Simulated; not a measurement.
Working through a band structure of ScBi, space group Fm-3m

Program: an electronic-structure code, Python API.

Interactive session:
```pycon
>>> from dataclasses import dataclass
>>> from pathlib import Path
>>> import json
>>> import warnings
>>> import dft as az
>>> import numpy as np
>>> @dataclass
... class Settings:
...     xc: str = "PBEsol"
...     k_length: int = 12
...     cutoff: int = 530
...     occupations: str = "gaussian"
...     sigma: float = 0.01
...     n_empty: int = 6
...
>>> opts = Settings()
>>> warnings.simplefilter("ignore", az.DeckWarning)
>>> lattice = az.Lattice.of(
...     (0.0, 3.0121, 3.0121),
...     (3.0121, 0.0, 3.0121),
...     (3.0121, 3.0121, 0.0),
... )
>>> sites = [
...     ("Sc", (0.5, 0.5, 0.5)),
...     ("Bi", (0.0, 0.0, 0.0)),
... ]
>>> cell = az.Crystal(lattice=lattice)
>>> for symbol, position in sites:
...     cell = cell.atom(symbol, position)
...
>>> cell.resolved().tree()["lattice"]
((0.0, 3.0121, 3.0121), (3.0121, 0.0, 3.0121), (3.0121, 3.0121, 0.0))
>>> # vertices of the path, as fractions of the reciprocal vectors
>>> path = [
...     ("K", (0.375, 0.375, 0.75)),
...     ("G", (0.0, 0.0, 0.0)),
...     ("L", (0.5, 0.5, 0.5)),
...     ("W", (0.5, 0.25, 0.75)),
...     ("X", (0.5, 0.0, 0.5)),
... ]
>>> calculation = (
...     cell.calculation()
...     .functional(opts.xc)
...     .kpoints(length=opts.k_length)
...     .basis(opts.cutoff, xc_grid=2)
...     .occupations(opts.occupations, width=opts.sigma)
...     .band_structure([point for _, point in path], intervals=6)
...     .scf(extra_bands=opts.n_empty)
...     .density()
...     .potential()
...     .electron_localization_function()
...     .output_files(volumetric_format="npy")
... )
>>> res = calculation.run(threads=1, pin="off")

>>> rep = res.report
>>> rep["kweights"]
[0.037037037037037035, 0.2962962962962963, 0.2222222222222222, 0.4444444444444444]
>>> for key in ("converged", "n_iterations", "n_electrons", "n_kpoints", "n_pw", "n_symmetry_ops", "free_energy_ev", "fermi_energy_ev"):
...     print(f"{key:18s} {rep[key]}")
...
converged          True
n_iterations       6
n_electrons        26.0
n_kpoints          4
n_pw               1459
n_symmetry_ops     48
free_energy_ev     -14354.64208762753
fermi_energy_ev    10.496906641979578
>>> keep = ["free_energy_ev", "energy_sigma0_ev", "fermi_energy_ev", "n_iterations", "converged", "magnetization_mub", "n_kpoints"]
>>> with open("scbi.json", "w") as handle:
...     json.dump({key: rep[key] for key in keep}, handle, indent=1)
...
>>> folder = Path(res.write_results("fields"))
>>> print("densities in e/A^3, potentials in eV, ELF without unit")
densities in e/A^3, potentials in eV, ELF without unit
>>> for name in sorted(p.name for p in folder.glob("*.npy")):
...     field = np.load(folder / name)
...     print(f"{name:16s} {str(field.shape):16s} min {field.min():10.4f}  mean {field.mean():10.4f}  max {field.max():10.4f}")
...
elf.npy          (32, 32, 32)     min     0.0321  mean     0.3182  max     0.7686
rho.npy          (32, 32, 32)     min     0.0382  mean     0.4757  max     8.1706
v_es.npy         (32, 32, 32)     min   -93.3849  mean     4.3623  max    14.4917
v_tot.npy        (32, 32, 32)     min  -118.3325  mean    -5.6121  max     8.3222
>>> bands = res.band_structure()
>>> fermi = bands.fermi_energy_ev
>>> print(f"zero of the bands: {fermi:.3f} eV, the Fermi level found on the SCF mesh")
zero of the bands: 10.497 eV, the Fermi level found on the SCF mesh
>>> for spin, channel in enumerate(bands.channels):
...     levels = channel.eigenvalues_ev - fermi
...     crossing = [b for b in range(levels.shape[1]) if levels[:, b].min() < 0 < levels[:, b].max()]
...     print(f"channel {spin}: bands that cross the Fermi level on this path:", [b + 1 for b in crossing] or "none")
...     shown = crossing or sorted(np.argsort(np.abs(levels).min(axis=0))[:2])
...     for k, row in zip(bands.kpoints_frac, levels[:, shown]):
...         print(f"{k[0]:7.3f} {k[1]:7.3f} {k[2]:7.3f}  ", " ".join(f"{e:8.3f}" for e in row))
...
channel 0: bands that cross the Fermi level on this path: [11, 12, 13, 14]
  0.375   0.375   0.750     -3.084   -2.790   -1.190    0.886
  0.313   0.313   0.625     -3.434   -2.637   -1.344    1.475
  0.250   0.250   0.500     -3.426   -2.036   -1.294    1.492
  0.188   0.188   0.375     -2.765   -1.308   -1.002    1.253
  0.125   0.125   0.250     -1.593   -0.496   -0.459    1.056
  0.062   0.062   0.125     -0.115    0.321    0.326    0.928
  0.000   0.000   0.000      0.883    0.883    0.883    1.282
  0.083   0.083   0.083      0.142    0.498    0.498    1.013
  0.167   0.167   0.167     -1.151   -0.155   -0.155    1.128
  0.250   0.250   0.250     -2.400   -0.698   -0.698    1.318
  0.333   0.333   0.333     -3.443   -1.101   -1.101    1.533
  0.417   0.417   0.417     -4.159   -1.348   -1.348    1.712
  0.500   0.500   0.500     -4.419   -1.432   -1.432    1.783
  0.500   0.458   0.542     -4.354   -1.529   -1.422    1.745
  0.500   0.417   0.583     -4.161   -1.784   -1.411    1.681
  0.500   0.375   0.625     -3.853   -2.111   -1.446    1.633
  0.500   0.333   0.667     -3.452   -2.415   -1.599    1.555
  0.500   0.292   0.708     -3.003   -2.626   -1.896    1.607
  0.500   0.250   0.750     -2.701   -2.701   -2.150    1.726
  0.500   0.208   0.708     -2.931   -2.430   -2.083    1.489
  0.500   0.167   0.667     -3.119   -2.120   -1.890    1.183
  0.500   0.125   0.625     -3.264   -1.774   -1.594    0.820
  0.500   0.083   0.583     -3.368   -1.401   -1.241    0.419
  0.500   0.042   0.542     -3.430   -1.022   -0.922    0.017
  0.500   0.000   0.500     -3.450   -0.783   -0.783   -0.230
```

File `scbi.json` afterwards:
```json
{
 "free_energy_ev": -14354.64208762753,
 "energy_sigma0_ev": -14354.641460750214,
 "fermi_energy_ev": 10.496906641979578,
 "n_iterations": 6,
 "converged": true,
 "magnetization_mub": 0.0,
 "n_kpoints": 4
}
```

What to keep in mind:
- The settings weren't tested for convergence.
- For a metal this mesh is far too coarse, so the numbers only illustrate the procedure.
- Only differences from the Fermi energy are physical; the zero of the scale is a convention.
- Spin-orbit coupling, which matters for elements this heavy, is left out.
- Grid values close to the nuclei reflect the PAW or pseudopotential construction, not the all-electron fields.
- The structure comes from a database of computed cells and needn't be a stable or known phase.
- Gaps and levels are Kohn-Sham values on a finite set of k-points, without spin-orbit coupling.
- Run time: 1.7 s on 1 thread of Arm Neoverse V2 (shared host), peak memory 0.36 GiB.

(Lines on the test bed's own set-up are left out of the output.)
